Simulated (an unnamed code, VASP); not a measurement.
VH2 in VASP and in the unnamed code

The input INCAR:

```
SYSTEM = VH2
PREC = Accurate
ENCUT = 520
EDIFF = 1E-6
ISMEAR = 0
SIGMA = 0.1
LREAL = .False.
LASPH = .True.
NELM = 150
ALGO = Normal
ISIF = 2
LWAVE = .False.
LCHARG = .False.
ISPIN = 2
MAGMOM = 2 0 0
LORBIT = 11
LMAXMIX = 4
GGA = PE
NBANDS = 18
```

Contents of KPOINTS:

```
regular mesh
0
Gamma
  6 6 6
  0 0 0
```

The input POSCAR:

```
VH2
1.0
    0.0000000000      2.1355000000      2.1355000000
    2.1355000000      0.0000000000      2.1355000000
    2.1355000000      2.1355000000      0.0000000000
V H
1 2
Direct
    0.0000000000      0.0000000000      0.0000000000
    0.2500000000      0.2500000000      0.2500000000
    0.7500000000      0.7500000000      0.7500000000
```

Input for the unnamed code:

```yaml
crystal:
  lattice:
    - [0.0, 2.1355, 2.1355]
    - [2.1355, 0.0, 2.1355]
    - [2.1355, 2.1355, 0.0]
  atoms:
    - { symbol: V, position: [0.0, 0.0, 0.0], spin: 2.0 }
    - { symbol: H, position: [0.25, 0.25, 0.25] }
    - { symbol: H, position: [0.75, 0.75, 0.75] }
basis:
  ecutwfc: 420
kpoints:
  mp_grid: { grid: [6, 6, 6] }
hamiltonian:
  xc: pbe
scf:
  occupations: { method: gaussian, width: 0.1 }
  lower_state_search: "off"
output:
  forces: true
  stress: true
  eigenvalues: true
  populations: true
magnetization:
  spin_polarized: true
```

Alike in both runs: task single point; functional PBE; k mesh 6 × 6 × 6; occupations gaussian, width 0.1 eV; collinear spin.

|  | VASP | unnamed code |
| --- | --- | --- |
| version | VASP 6.6.1 | unnamed code |
| potentials or method | VASP PAW PBE potentials, release 64 (V_sv, H) | scalar-relativistic, plane waves, PAW |
| plane-wave cutoff (eV) | 520 | 420 |
| valence electrons in the cell | 15 | 15 |

The unnamed code gave:

- gap on the k mesh at the Fermi level (eV): none
- pressure (GPa): -7.2
- net moment per atom (μB): 0.00

Q: Estimate VASP's values.

A: gap on the k mesh at the Fermi level (eV): none; pressure (GPa): -7.1; net moment per atom (μB): 0.00.

A gap of «none» marks a metal or a gap that the smearing closes. The unnamed code warned: «seeded_moment_not_kept».

Caveats: the k mesh is coarse (spacing up to 0.42 Å⁻¹), so the values aren't converged.

Run times:

- unnamed code: 5.5 s of wall time on 1 thread (processor not recorded), started by `dft run input.yaml --threads 1 --pin off --max-ram 1331MiB --backend cpu --events-out ev --progress --plain --runs-dir out`.

Each run was timed once on a host shared with other jobs, which can slow it. A time includes anything else that the run computed. The unnamed code was a development build. These times show the scale of the cost.
